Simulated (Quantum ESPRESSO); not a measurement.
**LaSb under changes of volume**

One of the cells (34.170 Å³/atom); the others are scaled copies at fixed shape and fractional positions:

```
CELL_PARAMETERS angstrom
0.00000 3.24500 3.24500
3.24500 0.00000 3.24500
3.24500 3.24500 0.00000
ATOMIC_POSITIONS crystal
La 0.00000 0.00000 0.00000
Sb 0.50000 0.50000 0.50000
```

```yaml
Program: Quantum ESPRESSO 7.5
Functional: r2SCAN
Potentials_or_basis: SG15 PBE 1.2
Cutoff: 952 eV
Density_cutoff: 3810 eV
k_mesh: 5 × 5 × 5
Occupations: fermi-dirac, width 0.05 eV
Spin: no spin polarisation
```

```csv
volume (Å³/atom),energy over the lowest point (meV/atom),pressure (GPa)
32.120,39.25,5.2
32.803,20.28,3.6
33.487,7.82,2.2
34.170,?,?
34.853,0.00,-0.3
35.537,3.57,-1.4
36.220,11.49,-2.3
```

Question: What does the run at 34.170 Å³/atom give?

Answer: Energy over the lowest point 1.25 meV/atom; pressure 0.9 GPa.

Worked out: A Birch-Murnaghan fit of order 3 (a polynomial in V^(-2/3)) to the other rows has its minimum at 34.68 Å³/atom with B0 = V·E''(V) = 59 GPa and B' = 4.1. It gives 1.25 meV/atom at 34.170 Å³/atom, against the run's 1.25, and -dE/dV = 0.9 GPa, against 0.9.

Energies are extrapolated to zero smearing.

Caveats: the potentials were made for another functional, which shifts forces and pressure.

Timing: 7 timed runs behind this (r2SCAN single point; inputs of 2 atoms) took 95 s to 1.7 min of wall time each (median 98 s), on 4 MPI ranks of Arm Neoverse V2. Launch command: `OMP_NUM_THREADS=1 mpirun -n 4 pw.x -nk 2 -in pw.in > pw.out`. The hosts were shared, so the times are rough.
